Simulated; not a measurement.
# Ta2C: response to strain

Ta2C is deformed so: equal xx and yy strain of -1 %. What stress and forces result, by LAPW, PAW and all-electron datasets made for the crystal?

Computed with an electronic-structure code (DFT LDA, scalar-relativistic, unless a step's input says otherwise).

### Step 1. Starting point

Symmetry: P-3m1, No. 164, trigonal system. Conventional cell: a = 3.106 Å, b = 3.106 Å, c = 4.946 Å, α = 90.00°, β = 90.00°, γ = 120.00°. Ta (site symmetry 3m) is surrounded by 3 C at 2.18 Å. C (site symmetry -3m) has 6 Ta at 2.18 Å in its first shell of neighbours.

Structure file:

```cif
data_structure
_symmetry_space_group_name_H-M 'P-3m1'
_symmetry_Int_Tables_number 164
_cell_length_a 3.1059
_cell_length_b 3.1059
_cell_length_c 4.9464
_cell_angle_alpha 90.000
_cell_angle_beta 90.000
_cell_angle_gamma 120.000
_cell_volume 41.32
loop_
_atom_site_label
_atom_site_type_symbol
_atom_site_symmetry_multiplicity
_atom_site_Wyckoff_symbol
_atom_site_fract_x
_atom_site_fract_y
_atom_site_fract_z
_atom_site_occupancy
Ta1 Ta 2 d 0.33333 0.66667 0.25201 1
C1 C 1 a 0.00000 0.00000 0.00000 1
```

The file gives the conventional cell by its symmetry; the runs use the cell typed in the input.

Atoms are numbered in the order of the input: Ta1, Ta2, C3.

### Step 2. The deformed structure

Space group P-3m1 before, P-3m1 after.

### Step 3. Full-potential LAPW

File input.yaml:

```yaml
crystal:
  lattice:
    - [3.074841728, 0.0, 0.0]
    - [-1.537420864, 2.6628910491, 0.0]
    - [0.0, 0.0, 4.9464]
  atoms:
    - { symbol: Ta, position: [0.3333333333, 0.6666666667, 0.25201] }
    - { symbol: Ta, position: [0.6666666667, 0.3333333333, 0.74799] }
    - { symbol: C, position: [0.0, 0.0, 0.0] }
kpoints:
  mp_grid: { grid: [15, 15, 8] }
  band_path:
    path:
      - [0.0, 0.0, 0.0]
      - [0.5, 0.0, 0.0]
      - [0.3333333333, 0.3333333333, 0.0]
      - [0.0, 0.0, 0.0]
      - [0.0, 0.0, 0.5]
      - [0.5, 0.0, 0.5]
      - [0.3333333333, 0.3333333333, 0.5]
      - [0.0, 0.0, 0.5]
      - [0.5, 0.0, 0.5]
    npoints: 5
scf:
  occupations: { method: fermi_dirac, width: 0.03 }
hamiltonian:
  xc: lda
  pseudopotentials: { kind: all_electron, lapw: { basis_error: 0.001 } }
output:
  forces: true
  stress: true
  eigenvalues: true
```

On the command line:

```
dft run input.yaml --threads 1 --pin off --max-ram 4096MiB --backend cpu --events-out ev --progress --plain --runs-dir out
```

### Step 4. PAW on the default files

File input.yaml:

```yaml
crystal:
  lattice:
    - [3.074841728, 0.0, 0.0]
    - [-1.537420864, 2.6628910491, 0.0]
    - [0.0, 0.0, 4.9464]
  atoms:
    - { symbol: Ta, position: [0.3333333333, 0.6666666667, 0.25201] }
    - { symbol: Ta, position: [0.6666666667, 0.3333333333, 0.74799] }
    - { symbol: C, position: [0.0, 0.0, 0.0] }
kpoints:
  mp_grid: { grid: [15, 15, 8] }
scf:
  occupations: { method: fermi_dirac, width: 0.03 }
hamiltonian:
  xc: lda
  pseudopotentials: { kind: paw }
output:
  forces: true
  stress: true
  eigenvalues: true
  efg: { contact_densities: true }
```

### Step 5. All-electron PAW on datasets made for the crystal

Edit input.yaml of step 4 so:

```diff
@@ -15,3 +15,3 @@
   xc: lda
-  pseudopotentials: { kind: paw }
+  pseudopotentials: { kind: all_electron, datasets: crystal }
 output:
```

(Steps that only read results are left out.)

Q: Predict the outcome of this session. Wanted: pressure; largest shear or deviatoric stress.

**Answer**, as computed:

| quantity | value |
| --- | --- |
| pressure | LAPW -2.89, PAW -2.75, crystal datasets -2.89 GPa |
| largest shear or deviatoric stress (LAPW) | 2.92 GPa |

What this shows: The largest part of the stress beyond the pressure is 2.92 GPa in size, in the zz component; the atoms are carried along and not relaxed. No run of the undeformed cell stands beside it, so pressure and stress hold what the given cell had before the change, as far as its symmetry allows. PAW: stress within 0.17 GPa of LAPW, forces within 8 meV/Å. Crystal datasets: stress within 0.01 GPa of LAPW, forces within 1 meV/Å. Spin-orbit coupling is left out, though the cell holds Ta; in elements this heavy it can shift bands and gaps by tenths of an eV.

Time and hardware: 3 timed runs behind this (inputs of 3 atoms) took 8.9 s to 3.1 min of wall time each, on one thread of Arm Neoverse V1. The hosts were shared, and the program was a development build.
